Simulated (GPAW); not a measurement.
The system is K2S.

```
K S
1.0
     0.00000    3.70694    3.70694
     3.70694    0.00000    3.70694
     3.70694    3.70694    0.00000
K S
2 1
Direct
  0.25000 0.25000 0.25000
  0.75000 0.75000 0.75000
  0.00000 0.00000 0.00000
```

The cell is a database's computed one.

Base run:

- Program: GPAW 26.7.0
- Functional: r2SCAN
- Potentials or basis: GPAW PAW data sets (gpaw-data 1.2.1)
- Cutoff: 600 eV
- Basis: pw
- k mesh: 6 × 6 × 6
- Occupations: fermi-dirac, width 0.05 eV
- Spin: no spin polarisation

Its results: band gap on the k mesh 2.75 eV, indirect (least direct gap 2.94 eV); pressure -0.1 GPa.

Question: The run is repeated on the same cell with these changes: functional from r2SCAN to PBE. What comes out?

Answer: Band gap on the k mesh 2.37 eV, indirect (least direct gap 2.56 eV); pressure 0.3 GPa.

r2SCAN gives the wider gap, since meta-GGAs in the generalised Kohn-Sham scheme recover part of the derivative discontinuity.

Caveats: the PAW data sets were made with another functional, which shifts forces and pressure a little (some runs).

Wall-clock times with 3 atoms in the input: PBE band structure, 88 s; r2SCAN band structure, 4.3 min. They ran on one thread of Intel Xeon 6975P-C (Granite Rapids). Each time covers all that its run computed. The hosts were shared, so the times are rough.
